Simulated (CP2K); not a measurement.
YC2 under changes of volume

One of the cells (13.945 Å³/atom); the others are scaled copies at fixed shape and fractional positions:

```
CELL_PARAMETERS angstrom
4.04153 0.00000 0.00000
0.69600 3.98115 0.00000
-2.36877 -1.99058 2.60010
ATOMIC_POSITIONS crystal
Y 0.00000 0.00000 0.00000
C 0.60490 0.60490 0.00000
C 0.39510 0.39510 0.00000
```

| Item | Value |
| --- | --- |
| Program | CP2K 2026.2 |
| Functional | PBE |
| Potentials or basis | POTENTIAL_UZH Y GTH-PBE-q11, C GTH-PBE-q4; TZVP-MOLOPT-PBE-GTH basis |
| Density cutoff | 6123 eV |
| k mesh | 10 × 10 × 10 |
| Occupations | fermi-dirac, width 0.05 eV |
| Spin | no spin polarisation |

```csv
volume (Å³/atom),energy over the lowest point (meV/atom),pressure (GPa),largest force (eV/Å)
13.108,29.78,11.2,1.567
13.387,13.74,7.4,1.075
13.666,4.02,3.9,0.614
13.945,0.00,0.8,0.180
14.224,?,?,?
14.503,7.00,-4.6,0.610
14.782,17.08,-6.9,0.971
```

**Question.** What does the run at 14.224 Å³/atom give?

**Answer.** Energy over the lowest point 1.16 meV/atom; pressure -2.0 GPa; largest force 0.227 eV/Å.

Worked out: A Birch-Murnaghan fit of order 3 (a polynomial in V^(-2/3)) to the other rows has its minimum at 14.02 Å³/atom with B0 = V·E''(V) = 145 GPa and B' = 4.0 at fixed shape and positions, which overstates the stiffness. It gives 1.16 meV/atom at 14.224 Å³/atom, against the run's 1.16, and -dE/dV = -2.1 GPa, against -2.0.

Energies are extrapolated to zero smearing.

Caveats: the basis of atomic orbitals isn't converged, which shifts pressures, moduli and gaps; forces of over 1 eV/Å show positions far from the minimum, so gaps and moduli don't describe the material at rest (some runs).

Time and hardware: 7 timed runs behind this (PBE single point; inputs of 3 atoms) took 99 s to 2.2 min of wall time each (median 1.9 min), on one thread of Arm Neoverse V1. Launch command: `OMP_NUM_THREADS=1 cp2k.psmp -i yc2_eos.inp -o yc2_eos.out`. The hosts were shared with other jobs.
